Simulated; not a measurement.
## One relaxed cell of Cs2SnAu2S4 at several levels

A database entry relaxed whole under r2SCAN at zero pressure (Fddd, No. 70):

```
CELL_PARAMETERS angstrom
0.00000 7.24114 12.53581
3.09595 0.00000 12.53581
3.09595 7.24114 0.00000
ATOMIC_POSITIONS crystal
Cs 0.43084 0.43084 0.06916
Cs 0.06916 0.06916 0.43084
Cs 0.81916 0.81916 0.18084
Cs 0.18084 0.18084 0.81916
Sn 0.00000 0.00000 0.00000
Sn 0.25000 0.25000 0.25000
S 0.83236 0.05165 0.36823
S 0.05165 0.83236 0.74776
S 0.74776 0.36823 0.05165
S 0.36823 0.74776 0.83236
S 0.41764 0.19835 0.88177
S 0.19835 0.41764 0.50224
S 0.50224 0.88177 0.19835
S 0.88177 0.50224 0.41764
Au 0.81257 0.81257 0.68743
Au 0.68743 0.68743 0.81257
Au 0.43743 0.43743 0.56257
Au 0.56257 0.56257 0.43743
```

Its volume is 31.23 Å³ an atom, +4.2 % against the entry's 29.98, a cell as deposited in COD (1998).

Single points on this cell with plane-wave PAW DFT (r2SCAN 500 eV, hybrids 420 eV; fermi-dirac occupations of width 0.020 eV; no moments): r2SCAN on a 4×4×4 Γ-centred mesh; r2SCAN with spin-orbit coupling on a 2×2×2 Γ-centred mesh; HSE06 on a 2×2×2 Γ-centred mesh; PBE0 on a 2×2×2 Γ-centred mesh.

Question: What does each level give for gap and charges?

Answer: The runs give:

```json
{"level": "r2SCAN", "gap (eV), or kind": "2.42", "pressure (GPa)": "0.0", "Bader charge of Cs (e)": "+0.84", "Bader charge of Sn (e)": "+1.53", "Bader charge of S (e)": "-0.82", "Bader charge of Au (e)": "+0.04"}
{"level": "r2SCAN with spin-orbit coupling", "gap (eV), or kind": "2.27", "pressure (GPa)": "-0.1", "Bader charge of Cs (e)": "+0.84", "Bader charge of Sn (e)": "+1.53", "Bader charge of S (e)": "-0.82", "Bader charge of Au (e)": "+0.03"}
{"level": "HSE06", "gap (eV), or kind": "3.10", "pressure (GPa)": "0.3", "Bader charge of Cs (e)": "+0.84", "Bader charge of Sn (e)": "+1.54", "Bader charge of S (e)": "-0.83", "Bader charge of Au (e)": "+0.05"}
{"level": "PBE0", "gap (eV), or kind": "3.80", "pressure (GPa)": "0.2", "Bader charge of Cs (e)": "+0.84", "Bader charge of Sn (e)": "+1.55", "Bader charge of S (e)": "-0.83", "Bader charge of Au (e)": "+0.05"}
```

Under r2SCAN the gap is 2.42 eV, over mesh and band path. HSE06 moves it by +0.68 eV and PBE0 by +1.38 eV; PBE0 keeps its exact exchange at long range, which widens the gap over HSE06's by 0.70 eV on their common mesh. Spin-orbit coupling moves the r2SCAN gap by -0.15 eV, which the hybrid values lack.

Caveats: the relaxation kept the start's symmetry; HSE06 is read on its mesh and at the zone's corners, PBE0 on its mesh alone; the relaxed cell lies far from the entry, by an error of the functional or of the entry; hybrid pressures are good to a few tenths of a GPa; pressure is positive in compression.

Cost: 5 timed runs behind this (inputs of 18 atoms) took 2.1 to 11 min of wall time each (median 2.9 min), on 6 threads of Intel Xeon Platinum 8375C (Ice Lake). Launch command: `dft run input.yaml --threads 6 --pin off --max-ram 14336MiB --backend cpu --events-out ev --progress --plain --runs-dir out`. The hosts were shared, and the program was a development build.
